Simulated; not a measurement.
All cells below were computed with PBE (plane-wave PAW, no spin polarisation, atoms fixed as given).

Task: Rank them by band gap on the k mesh, smallest first (a metal counts as zero).
A.
Bi2Te2S (420 eV, 7×7×7 mesh on the cell that ran, as a rule the primitive one, fermi-dirac 0.1 eV)
```cif
data_structure
_symmetry_space_group_name_H-M 'R-3m:H'
_symmetry_Int_Tables_number 166
_cell_length_a 4.3539
_cell_length_b 4.3539
_cell_length_c 30.2688
_cell_angle_alpha 90.000
_cell_angle_beta 90.000
_cell_angle_gamma 120.000
_cell_volume 496.92
loop_
_atom_site_label
_atom_site_type_symbol
_atom_site_symmetry_multiplicity
_atom_site_Wyckoff_symbol
_atom_site_fract_x
_atom_site_fract_y
_atom_site_fract_z
_atom_site_occupancy
S1 S 3 a 0.00000 0.00000 0.00000 1
Bi1 Bi 6 c 0.33333 0.66667 0.05867 1
Te1 Te 6 c 0.66667 0.33333 0.12133 1
```
B.
Ba2HN (420 eV, 8×8×8 mesh on the cell that ran, as a rule the primitive one, fermi-dirac 0.1 eV)
Space group R-3m:H (No. 166). a = 4.014 Å, b = 4.014 Å, c = 20.433 Å, α = 90.00°, β = 90.00°, γ = 120.00°
| atom | site | symmetry | x | y | z |
| --- | --- | --- | --- | --- | --- |
| N | 3b | -3m | 0.3333 | 0.6667 | 0.1667 |
| Ba | 6c | 3m | 0.0000 | 0.0000 | 0.2400 |
| H | 3a | -3m | 0.0000 | 0.0000 | 0.0000 |
C.
ScCuO2 (420 eV, 12×12×4 mesh on the cell that ran, as a rule the primitive one, fermi-dirac 0.1 eV)
```cif
data_structure
_symmetry_space_group_name_H-M 'P6_3/mmc'
_symmetry_Int_Tables_number 194
_cell_length_a 3.2400
_cell_length_b 3.2400
_cell_length_c 11.4105
_cell_angle_alpha 90.000
_cell_angle_beta 90.000
_cell_angle_gamma 120.000
_cell_volume 103.73
loop_
_atom_site_label
_atom_site_type_symbol
_atom_site_symmetry_multiplicity
_atom_site_Wyckoff_symbol
_atom_site_fract_x
_atom_site_fract_y
_atom_site_fract_z
_atom_site_occupancy
Cu1 Cu 2 c 0.33333 0.66667 0.25000 1
Sc1 Sc 2 a 0.00000 0.00000 0.00000 1
O1 O 4 f 0.33333 0.66667 0.09000 1
```

Result: A (0.26 eV), B (1.06 eV), C (2.33 eV).

Origins: ScCuO2, a database entry at a rescaled volume; Ba2HN, a database entry at a rescaled volume; Bi2Te2S, a database entry at a rescaled volume. Caveats for one or more cells: no spin-orbit coupling, which can shift this gap by tenths of an eV; the gap is not wide against the smearing.

Cost: 3 timed runs behind this (inputs of 4 to 8 atoms) took 30 to 94 s of wall time each, on one thread of Arm Neoverse V1. Launch command: `dft run input.yaml --threads 1 --pin off --max-ram 2560MiB --backend cpu --events-out ev --progress --plain --runs-dir out`. The hosts were shared with other jobs. The program was a development build.
